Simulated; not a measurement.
# Epitaxial strain in Ta2Si: moduli and critical thickness

Method: DFT PBE, scalar-relativistic, plane waves, PAW. (420 eV cutoff, 6×6×8 k-mesh, Gaussian smearing of 0.10 eV, no spin polarisation)

The relaxed crystal:

```yaml
crystal:
  lattice:
    - [6.19266, 0.00000, 0.00000]
    - [0.00000, 6.19266, 0.00000]
    - [0.00000, 0.00000, 5.08251]
  atoms:
    - { symbol: Ta, position: [0.33668, 0.16332, 0.50000] }
    - { symbol: Ta, position: [0.83668, 0.33668, 0.50000] }
    - { symbol: Ta, position: [0.16332, 0.33668, 0.00000] }
    - { symbol: Ta, position: [0.66332, 0.16332, 0.00000] }
    - { symbol: Ta, position: [0.83668, 0.66332, 0.00000] }
    - { symbol: Ta, position: [0.33668, 0.83668, 0.00000] }
    - { symbol: Ta, position: [0.66332, 0.83668, 0.50000] }
    - { symbol: Ta, position: [0.16332, 0.66332, 0.50000] }
    - { symbol: Si, position: [0.00000, 0.00000, 0.25000] }
    - { symbol: Si, position: [0.00000, 0.00000, 0.75000] }
    - { symbol: Si, position: [0.50000, 0.50000, 0.75000] }
    - { symbol: Si, position: [0.50000, 0.50000, 0.25000] }
```

The a-b plane is strained alike in both directions, as on a substrate, while c and the atoms relax within the symmetry that the strain leaves. Stress is positive in compression; energies are free energies at the smearing used, per atom. In a metal the modulus and the response of c depend on the k mesh and the smearing, and in simple metals such as Al they can be off by tens of per cent.

Spin–orbit coupling is left out, which can shift energies with elements as heavy as these.

```csv
strain (%),c (Å),σ in plane (GPa),ΔE (meV/atom)
-2.0,5.1903,7.10,13.65
-1.0,5.1374,3.28,3.20
+0.0,5.0825,-0.03,0.00
+1.0,5.0396,-3.62,3.65
+2.0,5.0037,-7.27,14.76
```

Question: Get the biaxial modulus twice, from the stresses and from the energies of the innermost pair.

Answer: From stress: M = −Δσ/Δε = (3.28 − (-3.62)) / 0.020 = 345 GPa. Two in-plane directions each store σε/2, so the energy density is Mε²: M = (mean ΔE)/(V ε²) = 3.43 meV / (16.242 Å³ × 0.010²) × 0.16022 GPa Å³/meV = 338 GPa. The two differ by 2 %: energies of a few meV carry noise.

Question: How well does Mε², with M from the stresses, predict the outermost points?

Answer: 14.0 meV predicted against 13.7 computed at -2.0 %; 14.0 meV predicted against 14.8 computed at +2.0 %. Stretching costs more than compression here, the less common case.

Question: How does c respond, and up to what thickness can a film with 1 % or 2 % misfit stay coherent on a thick substrate?

Answer: c answers with ε_c = −0.96 ε. In an isotropic solid that ratio is 2ν/(1 − ν), so ν = r/(2 + r) = 0.32. A film of thickness h stores Mε²h per area, 34.5 mJ/m² per nm at 1 %. The Matthews–Blakeslee balance for pure edge misfit dislocations, h = b/(8πf(1 + ν)) × (ln(h/b) + 1), with b taken as the in-plane vector a = 6.19 Å, solved by iteration, gives 6.1 nm at f = 1 % and 2.0 nm at 2 %. This is an isotropic estimate in which the moduli cancel; the real Burgers vector, glide system, anisotropy and slow kinetics can shift it by a factor of a few, mostly upward.

Wall-clock times with 12 atoms in the input, where recorded: PBE single point, 48 s on one thread of Intel Xeon at 2.7 GHz; PBE cell relaxation (4 runs), 4.5 to 5.1 min each on one thread of AMD EPYC 7R43 (Zen 3). Launch command: `dft run input.yaml --threads 1 --pin off --max-ram 2560MiB --backend cpu --events-out ev --progress --plain --runs-dir out`. Each time covers all that its run computed. The hosts were shared with other jobs. The program was a development build.
